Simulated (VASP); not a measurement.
# MgSe (P6_3mc) in VASP: further runs

One crystal, MgSe, is run at these levels: PBEsol; tasks: single point.

Everything below comes from runs of VASP 6.6.1. Logs are shortened: lines on timing, memory, paths and dates and some standing lists are left out, and cuts for length are marked.

**1. The cell of the first run**

The structure is hexagonal, space group P6_3mc (No. 186). The conventional cell has a = 4.165 Å, b = 4.165 Å, c = 6.963 Å, α = 90.00°, β = 90.00°, γ = 120.00°. Around Mg (site symmetry 3m) lie 1 Se at 2.23 Å. Around Se (site symmetry 3m) lie 1 Mg at 2.23 Å.

The cell comes from a database or a generator and needn't be the stable form of this composition.

**2. Single point, PBEsol**

The input, INCAR:

```
ALGO     = Normal         # electronic algorithm
EDIFF    = 1E-7           # SCF threshold, eV
ENCUT    = 520            # plane-wave cutoff, eV
GGA      = PS             # functional
ISIF     = 2              # what is computed and relaxed
ISMEAR   = 0              # smearing method
LASPH    = True           # aspherical terms in the spheres
LCHARG   = False          # write CHGCAR
LREAL    = False          # projectors in reciprocal space
LWAVE    = False          # write WAVECAR
NBANDS   = 16             # bands
NELM     = 80             # most SCF steps
PREC     = Accurate       # precision mode
SIGMA    = 0.05           # smearing width, eV
```

The input, KPOINTS:

```
k-points
0
Gamma
  6 6 4
```

The input, POSCAR:

```
MgSe
1.0
    4.1652712019      0.0000000000      0.0000000000
   -2.0826356009      3.6072306745      0.0000000000
    0.0000000000      0.0000000000      6.9626673410
Mg Se
2 2
Direct
    0.6666666667      0.3333333333      0.5565798722
    0.3333333333      0.6666666667      1.0565798722
    0.6666666667      0.3333333333      0.8773908112
    0.3333333333      0.6666666667      0.3773908112
```

Potentials or basis: VASP PAW PBE potentials, release 64 (Mg, Se).

Launch:

```bash
cat potpaw_PBE.64/Mg/POTCAR potpaw_PBE.64/Se/POTCAR > POTCAR
mpirun -np 1 vasp_std > vasp.out
```

OUTCAR:

```text
EDIFF = 1E-7
   ENCUT = 520
   GGA = PS
   ISIF = 2
   ISMEAR = 0
   LASPH = True
   LREAL = False
   NELM = 80
   PREC = Accurate

 ion  position               nearest neighbor table
   1  0.667  0.333  0.557-   3 2.23   4 2.71   4 2.71   4 2.71
   2  0.333  0.667  0.057-   4 2.23   3 2.71   3 2.71   3 2.71
   3  0.667  0.333  0.877-   1 2.23   2 2.71   2 2.71   2 2.71
   4  0.333  0.667  0.377-   2 2.23   1 2.71   1 2.71   1 2.71

  LATTYP: Found a hexagonal cell.
 ALAT       =     4.1652712019
 C/A-ratio  =     1.6716000000

  Lattice vectors:

 A1 = (   4.1652712019,   0.0000000000,   0.0000000000)
 A2 = (  -2.0826356009,   3.6072306745,   0.0000000000)
 A3 = (   0.0000000000,   0.0000000000,   6.9626673410)

Analysis of symmetry for initial positions (statically):
=====================================================================
 Subroutine PRICEL returns:
 Original cell was already a primitive cell.

 Routine SETGRP: Setting up the symmetry group for a
 hexagonal supercell.

 Subroutine GETGRP returns: Found 12 space group operations
 (whereof  6 operations were pure point group operations)
 out of a pool of 24 trial point group operations.

The static configuration has the point symmetry C_3v.
 The point group associated with its full space group is C_6v.

Analysis of symmetry for dynamics (positions and initial velocities):
=====================================================================
 Subroutine PRICEL returns:
 Original cell was already a primitive cell.

 Routine SETGRP: Setting up the symmetry group for a
 hexagonal supercell.

 Subroutine GETGRP returns: Found 12 space group operations
 (whereof  6 operations were pure point group operations)
 out of a pool of 24 trial point group operations.

The dynamic configuration has the point symmetry C_3v.
 The point group associated with its full space group is C_6v.

 Subroutine INISYM returns: Found 12 space group operations
 (whereof  6 operations are pure point group operations),
 and found     1 'primitive' translations

----------------------------------------------------------------------------------------

                                     Primitive cell

  volume of cell :     104.6147

  direct lattice vectors                    reciprocal lattice vectors
     4.165271202  0.000000000  0.000000000     0.240080406  0.138610487  0.000000000
    -2.082635601  3.607230674  0.000000000     0.000000000  0.277220974  0.000000000
     0.000000000  0.000000000  6.962667341     0.000000000  0.000000000  0.143623119

  length of vectors
     4.165271202  4.165271202  6.962667341     0.277220974  0.277220974  0.143623119

  position of ions in fractional coordinates (direct lattice)
     0.666666667  0.333333333  0.556579872
     0.333333333  0.666666667  0.056579872
     0.666666667  0.333333333  0.877390811
     0.333333333  0.666666667  0.377390811

  ion indices of the primitive-cell ions
   primitive index   ion index
                 1           1
                 2           2
                 3           3
                 4           4

----------------------------------------------------------------------------------------

 KPOINTS: k-points

Automatic generation of k-mesh.
 Grid dimensions read from file:
 generate k-points for:    6    6    4

 Generating k-lattice:

  Cartesian coordinates                     Fractional coordinates (reciprocal lattice)
     0.040013401  0.023101748  0.000000000     0.166666667 -0.000000000  0.000000000
     0.000000000  0.046203496  0.000000000     0.000000000  0.166666667  0.000000000
     0.000000000  0.000000000  0.035905780     0.000000000  0.000000000  0.250000000

  Length of vectors
     0.046203496  0.046203496  0.035905780

  Shift w.r.t. Gamma in fractional coordinates (k-lattice)
     0.000000000  0.000000000  0.000000000

 Subroutine IBZKPT returns following result:
 ===========================================

 Found     21 irreducible k-points:

 Following reciprocal coordinates:
            Coordinates               Weight
  0.000000  0.000000  0.000000      1.000000
  0.166667  0.000000  0.000000      6.000000
  0.333333  0.000000  0.000000      6.000000
  0.500000  0.000000  0.000000      3.000000
  0.166667  0.166667  0.000000      6.000000
  0.333333  0.166667  0.000000     12.000000
[... 13 lines left out ...]
  0.333333  0.166667  0.500000     12.000000
  0.333333  0.333333  0.500000      2.000000
   k-points           NKPTS =     21   k-points in BZ     NKDIM =     21   number of bands    NBANDS=     16
   number of dos      NEDOS =    301   number of ions     NIONS =      4
   total plane-waves  NPLWV =  55296
   dimension x,y,z NGX =    32 NGY =   32 NGZ =   54
   dimension x,y,z NGXF=    64 NGYF=   64 NGZF=  108
   ions per type =               2   2
   NGX,Y,Z   is equivalent  to a cutoff of  12.77, 12.77, 12.89 a.u.
   NGXF,Y,Z  is equivalent  to a cutoff of  25.54, 25.54, 25.79 a.u.
 SYSTEM =  unknown system
   PREC   = accura    normal or accurate (medium, high low for compatibility)
   ISTART =      0    job   : 0-new  1-cont  2-samecut
   ICHARG =      2    charge: 1-file 2-atom 10-const
   ISPIN  =      1    spin polarized calculation?
   LNONCOLLINEAR =      F non collinear calculations
   LSORBIT =      F    spin-orbit coupling
   LASPH  =      T    aspherical Exc in radial PAW
   ENCUT  =  520.0 eV  38.22 Ry    6.18 a.u.   7.74  7.74 12.95*2*pi/ulx,y,z
   NELM   =     80;   NELMIN=  2; NELMDL= -5     # of ELM steps
   EDIFF  = 0.1E-06   stopping-criterion for ELM
   LREAL  =      F    real-space projection
   EDIFFG = 0.1E-05   stopping-criterion for IOM
   NSW    =      0    number of steps for IOM
   IBRION =     -1    ionic relax: 0-MD 1-quasi-New 2-CG
   NFREE  =      0    steps in history (QN), initial steepest desc. (CG)
   ISIF   =      2    stress and relaxation
   ISYM   =      2    0-nonsym 1-usesym 2-fastsym
   POTIM  = 0.5000    time-step for ionic-motion
   TEBEG  =    0.0;   TEEND  =   0.0 temperature during run
   PSTRESS=    0.0 pullay stress
   NELECT =      16.0000    total number of electrons
   NUPDOWN=      -1.0000    fix difference up-down
   EMIN   =  10.00;   EMAX   =-10.00  energy-range for DOS
   EFERMI =   0.00;   METHOD = LEGACY
   ISMEAR =     0;   SIGMA  =   0.05  broadening in eV -4-tet -1-fermi 0-gaus
   EFERMI_NEDOS =   21; number of points for ismear=-14 and -15
   IALGO  =     38    algorithm
   IMIX   =      4    mixing-type and parameters
     AMIX     =   0.40;   BMIX     =  1.00
     AMIX_MAG =   1.60;   BMIX_MAG =  1.00
  volume/ion in A,a.u.               =      26.15       176.49
  Fermi-wavevector in a.u.,A,eV,Ry     =   0.875489  1.654434 10.428600  0.766480
  Thomas-Fermi vector in A             =   1.995167
   LORBIT       =      0    0 simple, 1 ext, 2 COOP (PROOUT), +10 PAW based schemes
   GGA     = PS    functional components
   LHFCALC =     F    Hartree Fock is set to
   AEXX    =    0.0000 exact exchange contribution
   IVDW    =     0    specifies the selected vdW correction
   LEPSILON=     F    determine dielectric tensor
   LRPA    =     F    only Hartree local field effects (RPA)
 non-spin polarized calculation
 Gauss-broadening in eV      SIGMA  =   0.05
  energy-cutoff  :      520.00
  volume of cell :      104.61
 maximum number of plane-waves:      2844
 NGX is ok and might be reduce to    32
   NGX = 15   NGY = 15   NGZ = 25

 number of electron      16.0000001 magnetization

 Free energy of the ion-electron system (eV)
  ---------------------------------------------------
  ext. energy  EPLUGINS =         0.00000000
  ---------------------------------------------------
  free energy    TOTEN  =       -15.08326789 eV

  energy without entropy =      -15.08326789  energy(sigma->0) =      -15.08326789

 E-fermi :   1.1344     XC(G=0):  -8.3675

 val. band max:        0.8984654664   @ k =   0.0000   0.0000   0.0000
 cond. band min:       3.1013756617   @ k =   0.0000   0.0000   0.0000
 fundamental gap:      2.2029101953
 Fermi energy:         1.1344002910

 k-point     1 :       0.0000    0.0000    0.0000
  band No.  band energies     occupation
      1     -11.0582      2.00000
      2     -10.4846      2.00000
      3      -3.0392      2.00000
      4       0.0350      2.00000
      5       0.4884      2.00000
      6       0.4884      2.00000
[... 8 lines left out ...]
     15       8.9386      0.00000
     16       8.9386      0.00000

 k-point     2 :       0.1667    0.0000    0.0000
  band No.  band energies     occupation
      1     -10.9450      2.00000
      2     -10.4282      2.00000
      3      -2.8259      2.00000
      4      -0.4264      2.00000
      5      -0.1464      2.00000
      6       0.0511      2.00000
[... 8 lines left out ...]
     15       8.4697      0.00000
     16       8.8811      0.00000

 k-point     3 :       0.3333    0.0000    0.0000
  band No.  band energies     occupation
      1     -10.6800      2.00000
      2     -10.3309      2.00000
      3      -2.2760      2.00000
      4      -1.6555      2.00000
      5      -1.1922      2.00000
      6      -0.3552      2.00000
[... 8 lines left out ...]
     15       9.0401      0.00000
     16      10.3509      0.00000

 k-point     4 :       0.5000    0.0000    0.0000
  band No.  band energies     occupation
      1     -10.5025      2.00000
      2     -10.3142      2.00000
      3      -2.2404      2.00000
      4      -1.6772      2.00000
      5      -1.6477      2.00000
      6      -0.7513      2.00000
[... 8 lines left out ...]
     15       9.0222      0.00000
     16      11.0474      0.00000

 k-point     5 :       0.1667    0.1667    0.0000
  band No.  band energies     occupation
      1     -10.7539      2.00000
      2     -10.3511      2.00000
      3      -2.4340      2.00000
      4      -1.1559      2.00000
      5      -1.0616      2.00000
      6      -0.2252      2.00000
[... 8 lines left out ...]
     15       8.4945      0.00000
     16       9.1097      0.00000

 k-point     6 :       0.3333    0.1667    0.0000
  band No.  band energies     occupation
      1     -10.5099      2.00000
      2     -10.3086      2.00000
      3      -1.9970      2.00000
      4      -1.7298      2.00000
      5      -1.4533      2.00000
      6      -0.7431      2.00000
[... 8 lines left out ...]
     15       9.3358      0.00000
     16       9.9631      0.00000
[... 210 lines left out ...]
 k-point    18 :       0.5000    0.0000    0.5000
  band No.  band energies     occupation
      1     -10.4076      2.00000
      2     -10.4076      2.00000
      3      -2.4150      2.00000
      4      -2.4150      2.00000
      5      -0.5143      2.00000
      6      -0.5143      2.00000
[... 8 lines left out ...]
     15       9.1029      0.00000
     16       9.1029      0.00000

 k-point    19 :       0.1667    0.1667    0.5000
  band No.  band energies     occupation
      1     -10.5610      2.00000
      2     -10.5610      2.00000
      3      -1.9675      2.00000
      4      -1.9675      2.00000
      5      -0.4012      2.00000
      6      -0.4012      2.00000
[... 8 lines left out ...]
     15       8.7233      0.00000
     16       8.7233      0.00000

 k-point    20 :       0.3333    0.1667    0.5000
  band No.  band energies     occupation
      1     -10.4089      2.00000
      2     -10.4089      2.00000
      3      -2.2428      2.00000
      4      -2.2428      2.00000
      5      -0.6914      2.00000
      6      -0.6914      2.00000
[... 8 lines left out ...]
     15       9.6250      0.00000
     16       9.6250      0.00000

 k-point    21 :       0.3333    0.3333    0.5000
  band No.  band energies     occupation
      1     -10.3568      2.00000
      2     -10.3568      2.00000
      3      -2.1343      2.00000
      4      -2.1343      2.00000
      5      -1.1518      2.00000
      6      -1.1518      2.00000
[... 8 lines left out ...]
     15       9.6735      0.00000
     16       9.6735      0.00000

------------------------ aborting loop because EDIFF is reached ----------------------------------------

  FORCE on cell =-STRESS in cart. coord.  units (eV):
  Direction    XX          YY          ZZ          XY          YZ          ZX
  --------------------------------------------------------------------------------------
  -------------------------------------------------------------------------------------
  Total       -1.6489247     -1.6489247      9.1265551     -0.0000000     -0.0000000      0.0000000
  in kB      -25.2533241    -25.2533241    139.7734288     -0.0000000     -0.0000000      0.0000000
  external PRESSURE =      29.7555935 kB  Pullay stress =       0.0000000 kB

 VOLUME and BASIS-vectors are now :
 -----------------------------------------------------------------------------
  energy-cutoff  :      520.00
  volume of cell :      104.61
      direct lattice vectors                 reciprocal lattice vectors
     4.165271202  0.000000000  0.000000000     0.240080406  0.138610487  0.000000000
    -2.082635601  3.607230674  0.000000000     0.000000000  0.277220974  0.000000000
     0.000000000  0.000000000  6.962667341     0.000000000  0.000000000  0.143623119

 POSITION                                       TOTAL-FORCE (eV/Angst)
 -----------------------------------------------------------------------------------
      2.08264      1.20241      3.87528         0.000000     -0.000000     -3.270085
     -0.00000      2.40482      0.39395        -0.000000      0.000000     -3.270085
      2.08264      1.20241      6.10898         0.000000     -0.000000      3.270085
     -0.00000      2.40482      2.62765        -0.000000      0.000000      3.270085
 -----------------------------------------------------------------------------------
    total drift:                               -0.000000     -0.000000      0.000773

  FREE ENERGIE OF THE ION-ELECTRON SYSTEM (eV)
  ---------------------------------------------------
  free  energy   TOTEN  =       -15.0832678922 eV

  energy  without entropy=      -15.0832678922  energy(sigma->0) =      -15.08326789
```

It took 42 s on 1 thread of Intel Xeon Platinum 8259CL at 2.50GHz (Skylake/Cascade Lake), shared host; peak memory 0.24 GiB.

Results:

| Item | Value |
| --- | --- |
| Free energy | -15.0833 eV |
| Pressure | 3.0 GPa |
| Largest force | 3.270 eV/Å |
| Band gap on the k mesh | 2.20 eV, direct |

Forces in eV/Å, atoms in the order of the input:
```
Mg   0.000  0.000 -3.270
Mg   0.000  0.000 -3.270
Se   0.000  0.000  3.270
Se   0.000  0.000  3.270
```

Stress tensor (GPa, compression positive):
```
-2.53  0.00  0.00
 0.00 -2.53  0.00
 0.00  0.00 13.98
```

Caveat: the PAW data sets were made with another functional, which shifts forces and pressure a little.

**3. Single point, PBEsol**

The input, INCAR:

```
SYSTEM = MgSe
PREC = Accurate
ENCUT = 520
EDIFF = 1E-6
ISMEAR = 0
SIGMA = 0.05
LREAL = .FALSE.
LASPH = .TRUE.
NELM = 100
ALGO = Normal
ISIF = 2
LWAVE = .FALSE.
LCHARG = .FALSE.
GGA = PS
NBANDS = 16
```

The input, KPOINTS:

```
Automatic mesh
0
G
  6 6 4
  0 0 0
```

The input, POSCAR:

```
MgSe
1.0
    4.2200654990      0.0000000000      0.0000000000
   -2.1100327495      3.6546839278      0.0000000000
    0.0000000000      0.0000000000      6.7830314431
Mg Se
2 2
Direct
    0.6666666667      0.3333333333      0.5270945305
    0.3333333333      0.6666666667      1.0270945305
    0.6666666667      0.3333333333      0.8773908112
    0.3333333333      0.6666666667      0.3773908112
```

Potentials or basis: VASP PAW PBE potentials, release 64 (Mg, Se).

Launch:

```bash
cat potpaw_PBE.64/Mg/POTCAR potpaw_PBE.64/Se/POTCAR > POTCAR
mpirun -np 1 vasp_std > vasp.out
```

It took 44 s on 1 thread of Intel Xeon Platinum 8259CL at 2.50GHz (Skylake/Cascade Lake), shared host; peak memory 0.23 GiB.

It converged, with:

- Free energy: -15.7890 eV
- Pressure: 1.0 GPa
- Largest force: 1.392 eV/Å
- Band gap on the k mesh: 2.47 eV, direct

Forces in eV/Å, atoms in the order of the input:
```
Mg   0.000  0.000 -1.392
Mg   0.000  0.000 -1.392
Se   0.000  0.000  1.392
Se   0.000  0.000  1.392
```

Stress tensor (GPa, compression positive):
```
-1.86  0.00  0.00
 0.00 -1.86  0.00
 0.00  0.00  6.69
```

Levels at points of the mesh, in eV from the valence-band top:
```
           k point  band 5  band 6  band 7  band 8  band 9  band 10  band 11  band 12
(0.00, 0.00, 0.00)   -0.47   -0.33    0.00    0.00    2.47     3.88     6.75     6.75
(0.50, 0.00, 0.00)   -2.22   -1.27   -1.20   -0.36    4.07     4.50     4.90     6.48
(0.00, 0.00, 0.50)   -0.24   -0.24   -0.24   -0.24    4.04     4.04     6.85     6.85
(0.50, 0.00, 0.50)   -1.05   -1.05   -0.83   -0.83    3.83     3.83     5.59     5.59
```

Caveat: the PAW data sets were made with another functional, which shifts forces and pressure a little.
